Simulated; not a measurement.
**Charge transition levels of the C interstitial in AlP, term by term**

The calculation used DFT PBE, scalar-relativistic, plane waves, PAW. (420 eV cutoff, 3×3×3 k-mesh, Gaussian smearing of 0.01 eV, collinear spin in charge +1 alone)

Host crystal, relaxed:

```
Al P
1.0
     0.00000    2.75367    2.75367
     2.75367    0.00000    2.75367
     2.75367    2.75367    0.00000
Al P
1 1
Direct
  0.00000 0.00000 0.00000
  0.75000 0.75000 0.75000
```

The C interstitial was set at (0.250, 0.250, 0.250) of the host cell, in a supercell of 16 sites (334 Å³), relaxed at fixed cell in each charge q. The host's Kohn–Sham gap is 1.63 eV and its static dielectric constant 10.4 (mean). For each charge: the supercell's free energy over the neutral one with q electrons exchanged at the valence band top, F(q) − F(0) + qE_v; the image-charge term; and the term that aligns the potential far from the defect with the host's.

```json
{"q": "+2", "F(q) − F(0) + qE_v (eV)": "-1.631", "image charge (eV)": "1.155", "alignment (eV)": "0.272"}
{"q": "+1", "F(q) − F(0) + qE_v (eV)": "-1.124", "image charge (eV)": "0.289", "alignment (eV)": "0.189"}
{"q": "0", "F(q) − F(0) + qE_v (eV)": "0.000", "image charge (eV)": "0.000", "alignment (eV)": "0.000"}
```

Task: Add the terms and find the levels between neighbouring charges, ε(q/q′) = [A(q′) − A(q)]/(q − q′), with and without the two corrections.

Result: A(q): -0.205 eV for +2, -0.646 eV for +1, 0.000 eV for 0.
| level | corrected (eV over E_v) | uncorrected (eV) |
| --- | --- | --- |
| (+2/+1) | -0.44 | 0.51 |
| (+1/0) | 0.65 | 1.12 |

As a check, a point charge in a simple cubic cell of this volume has q²αe²/(2εL) = 0.284 q² eV (e² = 14.40 eV Å, α = 2.837, L = 6.94 Å); the shape of the real cell can change it somewhat. The term grows as q², so it pushes donor levels down and acceptor levels up. The program doubts the alignment for q = +2, +1, so levels beside it are uncertain by about that term.

Task: Which of these charges is lowest with the Fermi level at the valence band top, at mid-gap and at the conduction band bottom?

Result: The line A(q) + qE_F that lies lowest gives the charge: +1 at E_F = 0.00 eV, 0 at E_F = 0.82 eV, 0 at E_F = 1.63 eV. (+2/+1) falls outside this Kohn–Sham gap, so the change of charge isn't reached within it; the real gap is usually wider and may hold a localised level, while a level that comes from a carrier in the host's bands only marks the band edge and moves with it. In charge +1, 0 the cell has partly filled levels, from a carrier spread over the host's bands, a defect level that the small cell broadens into a band, or a degenerate defect level that the symmetric start can't split, so the levels beside it are doubtful. Charges beyond those computed could lie lower near the band edges.

Task: The neutral defect forms at 6.15 eV with atoms taken from and returned to the elements. What are the formation energies at those three Fermi levels, and what share of sites would hold the defect at 1200 K with E_F at mid-gap, if the host still stood at that temperature?

Result: E_f = E_f(0) + A(q) + qE_F = 5.50, 6.15, 6.15 eV. In the dilute limit the share is exp(−E_f/k_BT) = exp(−6.150/0.1034) = 1.5×10⁻²⁶, leaving out degeneracy and vibrational entropy. This is the C-rich limit; a poorer supply of C, or a competing compound of it, raises E_f. The small cell and the narrow Kohn–Sham gap leave errors of tenths of an eV or more, which change the share by orders of magnitude.

Cost: 4 runs of about 2.2 core-minutes in all, on Arm Neoverse V2 (shared hosts).